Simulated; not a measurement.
# VRu (Pm-3m): further runs

One crystal, VRu, is run at these levels: PBEsol, LDA; tasks: band structure.

All numbers are computed with an electronic-structure code; they aren't measurements. Logs are shortened: lines on timing, memory, paths and dates and some standing lists are left out, and cuts for length are marked.

### Step 1. The crystal as given

The structure is cubic, space group Pm-3m (No. 221). The conventional cell has a = 2.990 Å, b = 2.990 Å, c = 2.990 Å, α = 90.00°, β = 90.00°, γ = 90.00°. Ru (site symmetry m-3m) is surrounded by 8 V at 2.59 Å. V (site symmetry m-3m) is surrounded by 8 Ru at 2.59 Å.

### Step 2. Band structure, PBEsol, collinear spin, ferromagnetic start

File input.yaml:

```yaml
crystal:
  lattice:
    - [2.99, 0.0, 0.0]
    - [0.0, 2.99, 0.0]
    - [0.0, 0.0, 2.99]
  atoms:
    - { symbol: Ru, position: [0.0, 0.0, 0.0], spin: 1.0 }
    - { symbol: V, position: [0.5, 0.5, 0.5], spin: 2.0 }
kpoints:
  mp_grid: { grid: [9, 9, 9] }
  band_path:
    path:
      - [0.0, 0.0, 0.0]
      - [0.0, 0.5, 0.0]
      - [0.5, 0.5, 0.0]
      - [0.0, 0.0, 0.0]
      - [0.5, 0.5, 0.5]
      - [0.0, 0.5, 0.0]
    npoints: 8
scf:
  occupations: { method: fermi_dirac, width: 0.05 }
hamiltonian:
  xc: pbesol
  pseudopotentials: { kind: all_electron, lapw: { basis_error: 0.001 } }
magnetization:
  spin_polarized: true
output:
  forces: true
  stress: true
  eigenvalues: true
```

Potentials or basis: all-electron LAPW, scalar-relativistic.

Launch:

```console
dft run input.yaml --threads 2 --pin off --max-ram 6144MiB --backend cpu --events-out ev --progress --plain --runs-dir out
```

The log of the run:

```text
Warning: RAYON_NUM_THREADS=2 ignored (pool sized by the plan → 2); use --threads N
LAPW: plane waves up to 8.577 Å⁻¹, error target 1.0e-3 eV per atom; small_component_spin mean_spin; V in spheres of 1.263 Å, 13 of its electrons in bands, Dirac shells []; Ru in spheres of 1.326 Å, 26 of its electrons in bands, Dirac shells [] (how accurate: hamiltonian.pseudopotentials.lapw.basis_error, Limitations)
Engine: dft, aarch64-unknown-linux-gnu
Pseudopotentials: kind: all_electron
Pseudopotential: Ru, LAPW, valence charge 26, lapw/all_electron/scalar/gaussian/Ru, Koelling and Harmon's equation, gaussian nucleus
Pseudopotential: V, LAPW, valence charge 13, lapw/all_electron/scalar/gaussian/V, Koelling and Harmon's equation, gaussian nucleus
Functional definition: PBEsol
  exchange = pbesol_x
  correlation = pbesol_c
Crystal: 2 atoms, lattice volume = 26.731 Å³
Basis set: ecut = 280.30614962272824 eV, 257 PW (Γ), exchange–correlation at level 2
Bands: 26, of which v1, the nominal top of the filled ones, is band 20 counted from 1 (19 counted from 0)
Symmetry: 48 space group operations
Space group: Pm-3m (ITA 221), of the structure as read, at distance tolerance 3.0e-5 Å
Magnetic group: BNS 221.92 (UNI 1594), of the structure as read, at distance tolerance 3.0e-5 Å
k-points: 35 of 729
Non-local potential: Ru, projectors of the file, none
Non-local potential: V, projectors of the file, none
Initial density: superposition of atomic densities (chi_scale 0.1, normalization cell)
Starting moments: Σ|m| = 3 μB on 2 of 2 sites
Initial wavefunctions: plane waves of lowest kinetic energy (no species holds an atomic orbital)
Functional: x = pbesol(κ = 0.804, μ = 0.12345679012345678), c = pbesol(β = 0.046)
iter 1 solved again at ethr=1.07e-3 eV; its pass at ethr=1.00e-1 eV (dr2=4.16e-1 eV) is discarded
SCF iter   1: F=—  HF=-149037.835648 eV  |F-HF|=—  |Δ(HF+E_count)|=         —  Δρ=5.64e-2 (↑5.64e-2 ↓4.44e-2)  dr2=4.17e-1  dr2_m=5.11e-1  M=0.810 μB ∫|m|=0.865 μB  β_m=0.30  ethr=1.07e-3  ⟨swp⟩=2.2  Hψ=12334  notcnv=0
Mixer restart at iter 1: flushing history
preconditioner: auto → none  [metal: Δε(μ)=0.018 eV  Ē_g=6.972 eV  σ=0.050 eV  W_gap=0.09  n_scr=6 (ndim 8)  ℏωp=25.9 eV  f_vac=0.000  D(μ)=2.05/eV (n_scr^D=26)  sad-step TF]
SCF iter   2: F=—  HF=-149038.077368 eV  |F-HF|=—  |Δ(HF+E_count)|=   2.42e-1  Δρ=3.78e-2 (↑3.78e-2 ↓3.03e-2)  dr2=1.03e-1  dr2_m=2.53e-1  M=0.801 μB ∫|m|=0.861 μB  β_m=0.53  ethr=1.07e-3  ⟨swp⟩=2.5  Hψ=5741  notcnv=0
SCF iter   3: F=—  HF=-149038.394159 eV  |F-HF|=—  |Δ(HF+E_count)|=   3.17e-1  Δρ=1.52e-2 (↑1.47e-2 ↓1.52e-2)  dr2=2.32e-1  dr2_m=2.14e-2  M=0.659 μB ∫|m|=0.767 μB  β_m=0.50  ethr=2.64e-4  ⟨swp⟩=2.9  Hψ=5805  notcnv=0
SCF iter   4: F=—  HF=-149038.440178 eV  |F-HF|=—  |Δ(HF+E_count)|=   4.60e-2  Δρ=7.90e-3 (↑7.90e-3 ↓3.46e-3)  dr2=1.30e-2  dr2_m=6.54e-3  M=0.560 μB ∫|m|=0.633 μB  β_m=0.46  ethr=2.64e-4  ⟨swp⟩=2.5  Hψ=5364  notcnv=0
iter 5 solved again at ethr=1.80e-6 eV; its pass at ethr=3.33e-5 eV (dr2=7.02e-4 eV) is discarded
SCF iter   5: F=—  HF=-149038.434159 eV  |F-HF|=—  |Δ(HF+E_count)|=         —  Δρ=3.13e-3 (↑2.99e-3 ↓3.13e-3)  dr2=7.01e-4  dr2_m=2.14e-3  M=0.515 μB ∫|m|=0.593 μB  β_m=0.73  ethr=1.80e-6  ⟨swp⟩=2.0  Hψ=9065  notcnv=0
the basis was enlarged: its passes take 1.6 MiB over the memory plan, 2 of 2 planned eigensolver slots
SCF iter   6: F=—  HF=-149038.433636 eV  |F-HF|=—  |Δ(HF+E_count)|=   5.23e-4  Δρ=1.03e-3 (↑1.03e-3 ↓6.79e-4)  dr2=4.09e-4  dr2_m=1.11e-4  M=0.375 μB ∫|m|=0.415 μB  β_m=0.77  ethr=1.80e-6  ⟨swp⟩=3.0  Hψ=5696  notcnv=0
SCF iter   7: F=—  HF=-149038.433760 eV  |F-HF|=—  |Δ(HF+E_count)|=   1.24e-4  Δρ=2.61e-4 (↑2.61e-4 ↓1.75e-4)  dr2=1.61e-5  dr2_m=9.56e-6  M=0.407 μB ∫|m|=0.446 μB  β_m=0.80  ethr=1.05e-6  ⟨swp⟩=2.2  Hψ=5294  notcnv=0
SCF iter   8: F=—  HF=-149038.433754 eV  |F-HF|=—  |Δ(HF+E_count)|=   5.19e-6  Δρ=3.63e-5 (↑3.25e-5 ↓3.63e-5)  dr2=6.81e-7  dr2_m=1.90e-7  M=0.412 μB ∫|m|=0.452 μB  β_m=0.86  ethr=4.12e-8  ⟨swp⟩=2.0  Hψ=5285  notcnv=0
SCF iter   9: F=—  HF=-149038.433755 eV  |F-HF|=—  |Δ(HF+E_count)|=   3.78e-7  Δρ=9.59e-6 (↑4.41e-6 ↓9.59e-6)  dr2=1.48e-8  dr2_m=9.51e-9  M=0.413 μB ∫|m|=0.452 μB  β_m=0.93  ethr=1.75e-9  ⟨swp⟩=2.2  Hψ=5299  notcnv=0
SCF iter  10: F=—  HF=-149038.433755 eV  |F-HF|=—  |Δ(HF+E_count)|=   1.25e-7  Δρ=6.91e-6 (↑6.91e-6 ↓6.74e-6)  dr2=1.55e-11  dr2_m=1.14e-8  M=0.413 μB ∫|m|=0.452 μB  β_m=0.96  ethr=3.79e-11  ⟨swp⟩=3.0  Hψ=5782  notcnv=0
SCF iter  11: F=—  HF=-149038.433755 eV  |F-HF|=—  |Δ(HF+E_count)|=   2.33e-9  Δρ=1.44e-6 (↑1.13e-6 ↓1.44e-6)  dr2=2.71e-10  dr2_m=3.70e-10  M=0.412 μB ∫|m|=0.452 μB  β_m=0.96  ethr=4.73e-12 (applied; sched 1.00e-12)  ⟨swp⟩=3.0  Hψ=5608  notcnv=0
SCF iter  12: F=-149038.433755 eV  HF=-149038.433755 eV  |F-HF|=1.29e-8  |Δ(HF+E_count)|=   1.11e-9  Δρ=1.65e-6 (↑1.65e-6 ↓1.62e-6)  dr2=4.80e-9  dr2_m=1.50e-12  M=0.412 μB ∫|m|=0.452 μB  ethr=4.29e-12 (applied; sched 1.00e-12)  ⟨swp⟩=2.0  Hψ=5284  notcnv=0
SCF 1 converged in 12 iterations: F = -149038.433755 eV  dr2 = 4.80e-9
NSCF: frozen V_eff on 41 k-points
SCF converged after 12 iterations
Magnetization: 0.4123 μB (19.7062 up, 19.2938 down)
Absolute magnetization: 0.4517 μB (∫|ρ↑−ρ↓|)
Spin contamination: 0.0060 ħ² per cell (⟨S²⟩ above its minimum at these occupations)
Per-site moments (μB) at R_I (Å): [(-0.006002927283230264, 1.3263188411224838), (0.39089117451755406, 1.263097077607683)]
Free energy (F): -149038.433755 eV
Harris-Foulkes:  -149038.433755 eV  (|F-HF|=1.29e-8)
Internal energy: -149038.406912 eV  (E = F + TS)
E sigma→0 (E₀):  -149038.420333 eV
Entropy (-TS):   -0.026843 eV (-13.422 meV/atom)
Fermi energy:    22.264598 eV
--- Per-component energies (eV) ---
  E_band       = -2640.912364
  E_kinetic    = 154211.107105
  E_xc         = -4786.979513
  E_electrostatic = -298462.534504  (all electrons and nuclei)
  E_smearing   = -0.026843  (= −TS)
  E_closure    = 0.000000  (closes the sum)
  E_atoms      = -149018.773125  (free atoms, spherical and without spin; not in F)
  Σ components = -149038.433755   (vs F -149038.433755, Δ=0.00e0)
  Basis errors (estimates in eV, not in F): energy 2.6e-4 per atom: plane waves 2.2e-4 (1.1e-4 summed), levels above the bands 9.0e-83, relativity 1.5e-8, radial functions 4.5e-5, core shells 1.3e-6; eigenvalues (radial functions only) 1.9e-6; not estimated: angular momenta, meshes, grids; target (lapw.basis_error) 1.0e-3; muffin-tin radii V 1.263 Å, Ru 1.326 Å
--- Forces (eV/Å), atoms counted from 1 ---
  atom   1  Ru    -0.00000000     0.00000000    -0.00000000
  atom   2  V     -0.00000000     0.00000000     0.00000000
  max |Σ_I F_I| component: 8.02e-30 eV/Å
--- Stress (GPa, compression-positive) ---
       -4.737317       0.000000       0.000000
        0.000000      -4.737317       0.000000
        0.000000       0.000000      -4.737317
  P = ⅓ Tr σ = -4.7373 GPa (-47.373 kbar)
--- Band table (eV; the first three rows and the last of 70) ---
  k-point 0 ↑: bands = ["-247.8267", "-247.8267", "-247.7782", "-247.7782", "-247.7782", "-50.9050", "-42.4988", "-20.8591", "-20.8591", "-20.8591", "-16.3354", "-16.3354", "-16.3354", "14.1519", "16.4659", "16.4659", "20.1017", "20.1017", "20.1017", "22.8144", "22.8144", "24.4117", "24.4117", "24.4117", "31.4634", "31.4634"]
  k-point 1 ↑: bands = ["-247.8267", "-247.8267", "-247.7782", "-247.7782", "-247.7782", "-50.9029", "-42.4976", "-20.8794", "-20.8546", "-20.8546", "-16.3599", "-16.3379", "-16.3379", "14.4171", "16.5958", "16.6622", "20.0705", "20.0705", "20.1983", "22.5857", "22.8981", "23.9911", "23.9911", "24.2699", "30.5088", "32.1827"]
  k-point 2 ↑: bands = ["-247.8267", "-247.8267", "-247.7782", "-247.7782", "-247.7782", "-50.8977", "-42.4946", "-20.9305", "-20.8431", "-20.8431", "-16.4214", "-16.3442", "-16.3442", "15.1538", "16.9714", "17.1845", "20.0074", "20.0074", "20.4763", "21.9642", "23.1150", "23.1150", "23.1242", "23.8787", "28.5001", "33.9376"]
  k-point 34 ↓: bands = ["-247.8237", "-247.8237", "-247.7822", "-247.7822", "-247.7822", "-50.8654", "-42.0675", "-21.0057", "-21.0021", "-21.0021", "-16.1231", "-16.1231", "-16.1174", "17.9009", "18.0433", "18.0433", "20.1329", "20.1329", "20.1622", "22.6262", "22.6262", "24.0112", "24.0112", "30.2968", "31.5378", "31.5378"]
```

Wall time 20 s (2 threads of Arm Neoverse V1, shared host); peak memory 0.44 GiB.

What came out:

- Free energy: -149038.4338 eV
- Pressure: -4.7 GPa
- Band gap along the path: none (metal or under the smearing width)
- Net moment: 0.41 μB per cell
- Absolute moment: 0.45 μB per cell
- Site moments: Ru -0.01; V +0.39 μB

Levels at the corners of the path, in eV from the Fermi level:
Spin up:
| point | band 17 | band 18 | band 19 | band 20 | band 21 | band 22 |
| --- | --- | --- | --- | --- | --- | --- |
| Γ | -2.16 | -2.16 | -2.16 | 0.55 | 0.55 | 2.15 |
| X | -2.28 | -2.28 | -2.00 | -0.89 | -0.55 | -0.55 |
| M | -3.86 | 0.21 | 0.25 | 0.76 | 0.76 | 0.76 |
| Γ | -2.16 | -2.16 | -2.16 | 0.55 | 0.55 | 2.15 |
| R | -2.32 | -2.32 | -2.32 | 0.30 | 0.30 | 1.45 |
| X | -2.28 | -2.28 | -2.00 | -0.89 | -0.55 | -0.55 |
Spin down:
```tsv
point	band 15	band 16	band 17	band 18	band 19	band 20	band 21	band 22	band 23	band 24
Γ	-5.72	-5.72	-2.06	-2.06	-2.06	0.77	0.77	2.42	2.42	2.42
X	-4.05	-3.80	-2.28	-2.28	-1.73	-0.90	-0.20	-0.20	0.88	1.73
M	-5.44	-3.75	-3.75	0.21	0.42	0.85	0.85	1.02	1.73	2.90
Γ	-5.72	-5.72	-2.06	-2.06	-2.06	0.77	0.77	2.42	2.42	2.42
R	-4.25	-4.25	-2.05	-2.05	-2.05	0.31	0.31	1.79	1.79	9.62
X	-4.05	-3.80	-2.28	-2.28	-1.73	-0.90	-0.20	-0.20	0.88	1.73
```

### Step 3. Band structure, LDA, collinear spin, ferromagnetic start

Changes to input.yaml since step 2:

```diff
@@ -22,3 +22,3 @@
 hamiltonian:
-  xc: pbesol
+  xc: lda
   pseudopotentials: { kind: all_electron, lapw: { basis_error: 0.001 } }
```

Potentials or basis: all-electron LAPW, scalar-relativistic.

Launch:

```console
dft run input.yaml --threads 2 --pin off --max-ram 6144MiB --backend cpu --events-out ev --progress --plain --runs-dir out
```

Wall time 68 s (2 threads of Arm Neoverse V1, shared host); peak memory 0.54 GiB.

The run converged. Its results:

| Quantity | Value |
| --- | --- |
| Free energy | -148955.5506 eV |
| Pressure | -11.1 GPa |
| Band gap along the path | none (metal or under the smearing width) |
| Net moment | 0.00 μB per cell |
| Absolute moment | 0.00 μB per cell |

Levels at the corners of the path, in eV from the Fermi level:
Spin up:
| point | band 17 | band 18 | band 19 | band 20 | band 21 | band 22 |
| --- | --- | --- | --- | --- | --- | --- |
| Γ | -2.13 | -2.13 | -2.13 | 0.62 | 0.62 | 2.25 |
| X | -2.28 | -2.28 | -1.89 | -0.90 | -0.41 | -0.41 |
| M | -3.82 | 0.19 | 0.30 | 0.85 | 0.87 | 0.87 |
| Γ | -2.13 | -2.13 | -2.13 | 0.62 | 0.62 | 2.25 |
| R | -2.20 | -2.20 | -2.20 | 0.28 | 0.28 | 1.57 |
| X | -2.28 | -2.28 | -1.89 | -0.90 | -0.41 | -0.41 |
Spin down:
```
point  band 17  band 18  band 19  band 20  band 21  band 22
    Γ    -2.13    -2.13    -2.13     0.62     0.62     2.25
    X    -2.28    -2.28    -1.89    -0.90    -0.41    -0.41
    M    -3.82     0.19     0.30     0.85     0.87     0.87
    Γ    -2.13    -2.13    -2.13     0.62     0.62     2.25
    R    -2.20    -2.20    -2.20     0.28     0.28     1.57
    X    -2.28    -2.28    -1.89    -0.90    -0.41    -0.41
```

Caveat: the starting moments weren't kept.

### Step 4. For comparison

An earlier run on the cell as given: functional PBEsol; potentials or basis all-electron LAPW, scalar-relativistic; cutoff 280 eV (chosen from the basis error); basis error allowed 0.001 eV/atom; k mesh 9 × 9 × 9; occupations fermi-dirac, width 0.05 eV; collinear spin, ferromagnetic start; starting moments [1.0, 2.0] μB.

- Pressure: -4.7 GPa
- Band gap on the k mesh: none (metal or under the smearing width)
- Net moment: 0.41 μB per cell
- Absolute moment: 0.45 μB per cell
- Site moments: Ru -0.01; V +0.39 μB

### Step 5. Overview

```csv
task,level,pressure (GPa),moment (μB)
band structure,PBEsol,-4.7,0.41
band structure,LDA,-11.1,0.00
single point,PBEsol,-4.7,0.41
```

Alike in all rows: potentials or basis all-electron LAPW, scalar-relativistic; spin collinear, ferromagnetic start; cell as given; k mesh 9 × 9 × 9; cutoff (eV) 280; smearing fermi-dirac 0.05 eV; basis error allowed 0.001 eV/atom.

The pressure there spans -11.1 GPa (LDA) to -4.7 GPa (PBEsol); a positive pressure means that this level wants a larger cell, a negative one a smaller.

Caveats: the starting moments weren't kept (some runs).

Compare energies only between runs with the same functional and basis.
